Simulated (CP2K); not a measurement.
AlNi under changes of volume

One of the cells (11.956 Å³/atom); the others are scaled copies at fixed shape and fractional positions:

```
Ni Al
1.0
     2.88100    0.00000    0.00000
     0.00000    2.88100    0.00000
     0.00000    0.00000    2.88100
Ni Al
1 1
Cartesian
  1.4405 1.4405 1.4405
  0.0000 0.0000 0.0000
```

```yaml
Program: CP2K 2026.2
Functional: LDA
Potentials_or_basis: GTH_POTENTIALS Ni GTH-PADE-q18, Al GTH-PADE-q3; TZVP-MOLOPT-SR-GTH, TZVP-MOLOPT-PBE-GTH basis
Density_cutoff: 8163 eV
k_mesh: 9 × 9 × 9
Occupations: fermi-dirac, width 0.05 eV
Spin: collinear spin, ferromagnetic start
Starting_moments: "[1.0, 0.0] μB"
```

```csv
volume (Å³/atom),energy over the lowest point (meV/atom),pressure (GPa)
11.239,0.00,0.0
11.478,2.95,-3.8
11.717,11.24,-7.2
11.956,24.31,-10.2
12.196,41.63,-12.9
12.435,?,?
12.674,87.29,-17.4
```

Problem. What does the run at 12.435 Å³/atom give?

Solution. Energy over the lowest point 62.77 meV/atom; pressure -15.3 GPa.

Worked out: A Birch-Murnaghan fit of order 3 (a polynomial in V^(-2/3)) to the other rows has its minimum at 11.23 Å³/atom, just outside them, with B0 = V·E''(V) = 187 GPa and B' = 4.2. It gives 62.77 meV/atom at 12.435 Å³/atom, against the run's 62.77, and -dE/dV = -15.3 GPa, against -15.3.

Energies are extrapolated to zero smearing.

Caveats: the basis of atomic orbitals isn't converged, which shifts pressures, moduli and gaps.

Run times: 7 timed runs behind this (LDA single point; inputs of 2 atoms) took 99 s to 2.3 min of wall time each (median 2.2 min), on one thread of Intel Xeon Platinum 8259CL (Skylake/Cascade Lake). Launch command: `OMP_NUM_THREADS=1 cp2k.psmp -i alni_eos.inp -o alni_eos.out`. The hosts were shared, so the times are rough.
